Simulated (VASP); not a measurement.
# MoSe2 (P6_3/mmc) in VASP: further runs, part 2 of 2

VASP 6.6.1.

## (3) Band structure, PBE, spin-orbit coupling, no magnetisation

The input, INCAR:

```
SYSTEM = MoSe2
ALGO = Normal
EDIFF = 1E-6
ENCUT = 520
GGA = PE
GGA_COMPAT = .False.
ISIF = 2
ISMEAR = 0
KPAR = 4
LASPH = .True.
LCHARG = .False.
LMAXMIX = 4
LNONCOLLINEAR = .True.
LORBIT = 11
LREAL = .False.
LSORBIT = .True.
LWAVE = .False.
MAGMOM = 0 0 0 0 0 0 0 0 0 0 0 0 0 0 0 0 0 0
NBANDS = 68
NELM = 60
PREC = Accurate
SIGMA = 0.02
```

The input, KPOINTS:

```
k-points
0
Gamma
  8 8 2
  0 0 0
```

The input, POSCAR:

```
MoSe2
1.0
    3.2880000000      0.0000000000      0.0000000000
   -1.6440000000      2.8474915276      0.0000000000
    0.0000000000      0.0000000000     12.9000000000
Mo Se
2 4
Direct
    0.6666666667      0.3333333333      0.7500000000
    0.3333333333      0.6666666667      0.2500000000
    0.6666666667      0.3333333333      0.3750000000
    0.3333333333      0.6666666667      0.8750000000
    0.6666666667      0.3333333333      0.1250000000
    0.3333333333      0.6666666667      0.6250000000
```

The input, KPOINTS_OPT:

```
path GMKGALHA,LM,KH
20
line-mode
reciprocal
 0.0000000000  0.0000000000  0.0000000000  G
 0.5000000000  0.0000000000  0.0000000000  M

 0.5000000000  0.0000000000  0.0000000000  M
 0.3333333333  0.3333333333  0.0000000000  K

 0.3333333333  0.3333333333  0.0000000000  K
 0.0000000000  0.0000000000  0.0000000000  G

 0.0000000000  0.0000000000  0.0000000000  G
 0.0000000000  0.0000000000  0.5000000000  A

 0.0000000000  0.0000000000  0.5000000000  A
 0.5000000000  0.0000000000  0.5000000000  L

 0.5000000000  0.0000000000  0.5000000000  L
 0.3333333333  0.3333333333  0.5000000000  H

 0.3333333333  0.3333333333  0.5000000000  H
 0.0000000000  0.0000000000  0.5000000000  A

 0.5000000000  0.0000000000  0.5000000000  L
 0.5000000000  0.0000000000  0.0000000000  M

 0.3333333333  0.3333333333  0.0000000000  K
 0.3333333333  0.3333333333  0.5000000000  H
```

Potentials or basis: VASP PAW PBE potentials, release 64 (Mo_sv, Se).

On the command line:

```sh
$ cat potpaw_PBE.64/Mo_sv/POTCAR potpaw_PBE.64/Se/POTCAR > POTCAR
$ mpirun -np 4 vasp_ncl > vasp.out
```

Run time: 8.2 min. Hardware: 4 MPI ranks of Intel Xeon Platinum 8259CL at 2.50GHz (Skylake/Cascade Lake), shared host; peak memory 0.71 GiB.

Results (log left out):

```
Free energy                                           : -40.0002 eV
Pressure                                              : 8.4 GPa
Largest force                                         : 1.150 eV/Å
Valence electrons inside the program's atomic spheres : Mo 12.51; Se 3.91
```

Forces in eV/Å, atoms in the order of the input:
```
Mo   0.000  0.000  0.000
Mo   0.000  0.000  0.000
Se   0.000  0.000  1.150
Se   0.000  0.000  1.150
Se   0.000  0.000 -1.150
Se   0.000  0.000 -1.150
```

Stress tensor (GPa, compression positive):
```
 6.53  0.00  0.00
 0.00  6.53  0.00
 0.00  0.00 12.05
```

Caveat: the cell's inner coordinates are idealised or old, which leaves forces on the atoms; this functional lacks dispersion, which binds the layers, so the pressure and a relaxed spacing across them are unreliable.

## (4) Band structure, LDA, spin-orbit coupling, no magnetisation

Changes to INCAR since step 3:

```diff
@@ -4,3 +4,2 @@
 ENCUT = 520
-GGA = PE
 GGA_COMPAT = .False.
```

KPOINTS is that of step 3.

POSCAR is that of step 3.

KPOINTS_OPT is that of step 3.

Potentials or basis: VASP PAW LDA potentials, release 64 (Mo_sv, Se).

On the command line:

```sh
$ cat potpaw_LDA.64/Mo_sv/POTCAR potpaw_LDA.64/Se/POTCAR > POTCAR
$ mpirun -np 4 vasp_ncl > vasp.out
```

OUTCAR:

```text
SYSTEM = MoSe2
   EDIFF = 1E-6
   ENCUT = 520
   ISIF = 2
   ISMEAR = 0
   LASPH = .True.
   LNONCOLLINEAR = .True.
   LORBIT = 11
   LREAL = .False.
   LSORBIT = .True.
   NELM = 60
   PREC = Accurate

 ion  position               nearest neighbor table
   1  0.667  0.333  0.750-   4 2.49   6 2.49   4 2.49   6 2.49   4 2.49   6 2.49
   2  0.333  0.667  0.250-   3 2.49   5 2.49   3 2.49   5 2.49   3 2.49   5 2.49
   3  0.667  0.333  0.375-   2 2.49   2 2.49   2 2.49
   4  0.333  0.667  0.875-   1 2.49   1 2.49   1 2.49
   5  0.667  0.333  0.125-   2 2.49   2 2.49   2 2.49
   6  0.333  0.667  0.625-   1 2.49   1 2.49   1 2.49

  LATTYP: Found a hexagonal cell.
 ALAT       =     3.2880000000
 C/A-ratio  =     3.9233576642

  Lattice vectors:

 A1 = (   3.2880000000,   0.0000000000,   0.0000000000)
 A2 = (  -1.6440000000,   2.8474915276,   0.0000000000)
 A3 = (   0.0000000000,   0.0000000000,  12.9000000000)

Analysis of symmetry for initial positions (statically):
=====================================================================
 Subroutine PRICEL returns:
 Original cell was already a primitive cell.

 Routine SETGRP: Setting up the symmetry group for a
 hexagonal supercell.

 Subroutine GETGRP returns: Found 24 space group operations
 (whereof 12 operations were pure point group operations)
 out of a pool of 24 trial point group operations.

[... 1684 lines left out ...]
    -0.0000055     0.0000008     0.0000000     0.0000008     0.0000000
 l=   3
     0.0000000     0.0000000     0.0000000     0.0000000     0.0000000     0.0000000     0.0000000
     0.0000000     0.0000000     0.0000000     0.0000000     0.0000000     0.0000000     0.0000000
     0.0000000     0.0000000     0.0000000     0.0000000     0.0000000     0.0000000     0.0000000
     0.0000000     0.0000000     0.0000000     0.0000000     0.0000000     0.0000000     0.0000000
     0.0000000     0.0000000     0.0000000     0.0000000     0.0000000     0.0000000     0.0000000
     0.0000000     0.0000000     0.0000000     0.0000000     0.0000000     0.0000000     0.0000000
     0.0000000     0.0000000     0.0000000     0.0000000     0.0000000     0.0000000     0.0000000

 total charge

# of ion       s       p       d       tot
------------------------------------------
    1        2.289   6.203   4.033  12.524
    2        2.289   6.203   4.033  12.524
    3        1.482   2.351   0.071   3.903
    4        1.482   2.351   0.071   3.903
    5        1.482   2.351   0.071   3.903
    6        1.482   2.351   0.071   3.903
--------------------------------------------------
tot         10.503  21.808   8.349  40.660

 magnetization (x)

# of ion       s       p       d       tot
------------------------------------------
    1        0.000   0.000   0.000   0.000
    2       -0.000   0.000   0.000   0.000
    3        0.000  -0.000  -0.000  -0.000
    4       -0.000   0.000   0.000   0.000
    5       -0.000   0.000   0.000   0.000
    6        0.000  -0.000  -0.000  -0.000
--------------------------------------------------
tot         -0.000  -0.000   0.000  -0.000

 magnetization (y)

# of ion       s       p       d       tot
------------------------------------------
    1       -0.000   0.000   0.000   0.000
    2        0.000   0.000   0.000   0.000
    3        0.000  -0.000   0.000  -0.000
    4        0.000   0.000  -0.000   0.000
    5        0.000   0.000  -0.000  -0.000
    6        0.000  -0.000   0.000  -0.000
--------------------------------------------------
tot          0.000  -0.000   0.000  -0.000

 magnetization (z)

# of ion       s       p       d       tot
------------------------------------------
    1        0.000   0.000   0.000   0.000
    2        0.000   0.000   0.000   0.000
    3        0.000   0.000   0.000   0.000
    4        0.000   0.000   0.000   0.000
    5        0.000   0.000   0.000   0.000
    6        0.000   0.000   0.000   0.000
--------------------------------------------------
tot          0.000   0.000   0.000   0.000
```

OSZICAR:

```text
N       E                     dE             d eps       ncg     rms          rms(c)
DAV:   1     0.490657162889E+03    0.49066E+03   -0.27920E+04  2992   0.143E+03
DAV:   2    -0.140496259014E+02   -0.50471E+03   -0.48624E+03  3188   0.383E+02
DAV:   3    -0.466778450165E+02   -0.32628E+02   -0.31767E+02  3256   0.847E+01
DAV:   4    -0.475033901652E+02   -0.82555E+00   -0.82119E+00  3244   0.124E+01
DAV:   5    -0.475139495931E+02   -0.10559E-01   -0.10551E-01  3160   0.146E+00    0.283E+01
DAV:   6    -0.461232650617E+02    0.13907E+01   -0.79270E+00  2912   0.196E+01    0.747E+00
DAV:   7    -0.457843786419E+02    0.33889E+00   -0.40116E+00  2892   0.134E+01    0.742E+00
DAV:   8    -0.454911304348E+02    0.29325E+00   -0.55480E-01  2916   0.550E+00    0.178E+00
DAV:   9    -0.454900584995E+02    0.10719E-02   -0.76496E-02  2956   0.136E+00    0.688E-01
DAV:  10    -0.454873435062E+02    0.27150E-02   -0.57254E-03  2884   0.564E-01    0.239E-01
[... 75 further cycles ...]
DAV:   9    -0.105850864563E+05   -0.50648E-06     2200
       N       E                     dE             ncg
DAV:   1    -0.599257012869E+03   -0.42513E+05     3168
DAV:   2    -0.100954676772E+05   -0.94962E+04     3096
DAV:   3    -0.106749258661E+05   -0.57946E+03     3368
DAV:   4    -0.106876770667E+05   -0.12751E+02     3176
DAV:   5    -0.106878267472E+05   -0.14968E+00     3100
DAV:   6    -0.106878293130E+05   -0.25659E-02     3120
DAV:   7    -0.106878293743E+05   -0.61252E-04     2940
DAV:   8    -0.106878293762E+05   -0.19189E-05     2308
DAV:   9    -0.106878293763E+05   -0.90187E-07     1880
```

Wall time 6.9 min (4 MPI ranks of Intel Xeon Platinum 8259CL at 2.50GHz (Skylake/Cascade Lake), shared host); peak memory 0.68 GiB.

Results:

- Free energy: -45.4872 eV
- Pressure: 1.2 GPa
- Largest force: 0.667 eV/Å
- Valence electrons inside the program's atomic spheres: Mo 12.52; Se 3.90

Forces on the atoms (eV/Å):
```
Mo   0.000  0.000  0.000
Mo   0.000  0.000  0.000
Se   0.000  0.000  0.667
Se   0.000  0.000  0.667
Se   0.000  0.000 -0.667
Se   0.000  0.000 -0.667
```

Caveat: the cell's inner coordinates are idealised or old, which leaves forces on the atoms.

## (5) Band structure, r2SCAN, spin-orbit coupling, no magnetisation

Changes to INCAR since step 4:

```diff
@@ -11,3 +11,3 @@
 LMAXMIX = 4
-LNONCOLLINEAR = .True.
+LMIXTAU = .True.
 LORBIT = 11
@@ -17,2 +17,3 @@
 MAGMOM = 0 0 0 0 0 0 0 0 0 0 0 0 0 0 0 0 0 0
+METAGGA = R2SCAN
 NBANDS = 68
```

KPOINTS is that of step 4.

POSCAR is that of step 4.

KPOINTS_OPT is that of step 4.

Potentials or basis: VASP PAW PBE potentials, release 64 (Mo_sv, Se).

On the command line:

```sh
$ cat potpaw_PBE.64/Mo_sv/POTCAR potpaw_PBE.64/Se/POTCAR > POTCAR
$ mpirun -np 4 vasp_ncl > vasp.out
```

Run time: 30 min. Hardware: 4 MPI ranks of Intel Xeon Platinum 8259CL at 2.50GHz (Skylake/Cascade Lake), shared host; peak memory 0.85 GiB.

It converged, with:

* Free energy: -114.0097 eV
* Pressure: 7.0 GPa
* Largest force: 0.934 eV/Å
* Valence electrons inside the program's atomic spheres: Mo 12.46; Se 3.95

Forces in eV/Å, atoms in the order of the input:
```
Mo   0.000  0.000  0.000
Mo   0.000  0.000  0.000
Se   0.000  0.000  0.934
Se   0.000  0.000  0.934
Se   0.000  0.000 -0.934
Se   0.000  0.000 -0.934
```

Stress tensor (GPa, compression positive):
```
5.73 0.00 0.00
0.00 5.73 0.00
0.00 0.00 9.68
```

Caveat: the PAW data sets were made with another functional, which shifts forces and pressure a little; the cell's inner coordinates are idealised or old, which leaves forces on the atoms.

## (6) The reference run

An earlier run on the cell as given: functional PBE; potentials or basis VASP PAW PBE potentials, release 64 (Mo_sv, Se); cutoff 520 eV; k mesh 9 × 9 × 2; occupations fermi-dirac, width 0.05 eV; no spin polarisation.

- Pressure: 8.3 GPa
- Largest force: 1.145 eV/Å
- Band gap on the k mesh: 0.88 eV, indirect (least direct gap 1.38 eV)

## (7) Summary

| task | level | potentials or basis | spin | k mesh | smearing | ladder | gap on the mesh (eV) | pressure (GPa) | largest force (eV/Å) |
| --- | --- | --- | --- | --- | --- | --- | --- | --- | --- |
| band structure | MS2 | VASP PAW PBE potentials, release 64 (Mo_sv, Se) | off | 9 × 9 × 2 | fermi-dirac 0.05 eV | - | 0.94 | 5.1 | 0.86 |
| band structure | PBE | VASP PAW PBE potentials, release 64 (Mo_sv, Se) | SOC, no magnetisation | 8 × 8 × 2 | gaussian 0.02 eV | gaps | - | 8.4 | 1.15 |
| band structure | LDA | VASP PAW LDA potentials, release 64 (Mo_sv, Se) | SOC, no magnetisation | 8 × 8 × 2 | gaussian 0.02 eV | gaps | - | 1.2 | 0.67 |
| band structure | r2SCAN | VASP PAW PBE potentials, release 64 (Mo_sv, Se) | SOC, no magnetisation | 8 × 8 × 2 | gaussian 0.02 eV | gaps | - | 7.0 | 0.93 |
| single point | PBE | VASP PAW PBE potentials, release 64 (Mo_sv, Se) | off | 9 × 9 × 2 | fermi-dirac 0.05 eV | - | 0.88 | 8.3 | 1.14 |

Alike in all rows: cell as given; cutoff (eV) 520.

Caveats: the cell's inner coordinates are idealised or old, which leaves forces on the atoms; the PAW data sets were made with another functional, which shifts forces and pressure a little (some runs); this functional lacks dispersion, which binds the layers, so the pressure and a relaxed spacing across them are unreliable (some runs); an odd mesh through Γ misses points on the zone boundary, where band edges often lie (some runs).

Absolute energies hang on the potentials; compare differences alone.
